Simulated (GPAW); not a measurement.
The system is SnSe2.

```
Sn Se
1.0
     3.81100    0.00000    0.00000
    -1.90550    3.30042    0.00000
     0.00000    0.00000    6.13600
Sn Se
1 2
Direct
  0.00000 0.00000 0.00000
  0.66667 0.33333 0.75100
  0.33333 0.66667 0.24900
```

* Program: GPAW 26.7.0
* Task: relaxation of cell and atoms
* Functional: SOGGA
* Potentials or basis: PAW data sets generated in the run's folder for this functional
* Cutoff: 600 eV
* Basis: pw
* k mesh: 6 × 6 × 3
* Occupations: fermi-dirac, width 0.05 eV
* Spin: no spin polarisation

At the start: pressure 2.2 GPa; volume 25.73 Å³/atom.

Question: Where does the relaxation end?

Answer: Over 6 steps the energy falls by 9.8 meV/atom and the volume is 26.11 Å³/atom (+1.5 %); space group P-3m1 (No. 164, to 0.05 Å).

Step by step:
```tsv
step	energy change (eV)	largest force (eV/Å)	pressure (GPa)	volume (Å³)
1	0.0000	0.5412	2.25	77.18
2	-0.0128	0.4033	1.56	77.58
3	-0.0284	0.0366	-0.19	78.64
4	-0.0286	0.0199	-0.24	78.64
5	-0.0291	0.0153	-0.26	78.52
6	-0.0293	0.0208	-0.15	78.33
```

Final structure:
```cif
data_structure
_symmetry_space_group_name_H-M 'P 1'
_symmetry_Int_Tables_number 1
_cell_length_a 3.8163
_cell_length_b 3.8163
_cell_length_c 6.2106
_cell_angle_alpha 90.000
_cell_angle_beta 90.000
_cell_angle_gamma 120.000
_cell_volume 78.33
loop_
_atom_site_label
_atom_site_type_symbol
_atom_site_fract_x
_atom_site_fract_y
_atom_site_fract_z
_atom_site_occupancy
Sn1 Sn 0.00000 0.00000 0.00000 1
Se1 Se 0.66667 0.33333 0.74513 1
Se2 Se 0.33333 0.66667 0.25487 1
```

Caveat: the real-space grid changes only in steps as the cell moves.

Timing: the SOGGA cell relaxation behind this (3 atoms in its input) took 1.8 min of wall time on one thread of Arm Neoverse V2. The host was shared with other jobs.
